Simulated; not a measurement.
Space group P4_2/mnm (No. 136). a = 4.997 Å, b = 4.997 Å, c = 2.700 Å, α = 90.00°, β = 90.00°, γ = 90.00°
```
atom site symmetry x y z
   W    2a m.mm  0.0000  0.0000  0.0000
   O    4f m.2m  0.2804  0.2804  0.0000
```

Equation of state of this WO2 structure (not necessarily the ground state), with shape and atoms relaxed at each volume where symmetry leaves them free. It has no gap at any of these volumes. Method: DFT PBE, scalar-relativistic, plane waves, PAW.

Settings: cutoff 420 eV, Γ-centred mesh 8×8×14 on the computed 6-atom cell, Gaussian smearing of 0.10 eV; no spin polarisation.

| V (Å³/atom) | E − E(largest V) (meV/atom) | P (GPa) |
| --- | --- | --- |
| 9.887 | 99.24 | 49.15 |
| 10.224 | 12.63 | 33.65 |
| 10.561 | -43.96 | 20.53 |
| 10.898 | -75.10 | 9.41 |
| 11.235 | -84.69 | 0.00 |
| 11.572 | -76.05 | -7.97 |
| 11.909 | -51.96 | -14.70 |
| 12.359 | 0.00 | -22.04 |

Question: Fit a third-order Birch–Murnaghan equation to E(V).

Answer: V0 = 11.23 Å³/atom, B0 = 288 GPa, B0' = 4.5.

Spin-orbit coupling is left out, which matters for the bands of heavy elements. Spin polarisation was left out, and a magnetic state may lie lower.

Wall times with 6 atoms in the input, where recorded: PBE fixed-volume relaxation (7 runs), 50 to 58 s each on one thread (processor not recorded); PBE cell relaxation, 89 s on one thread of Arm Neoverse V1. The times give a sense of scale, and aren't a controlled comparison. Some hosts were shared with other jobs. The program was a development build.
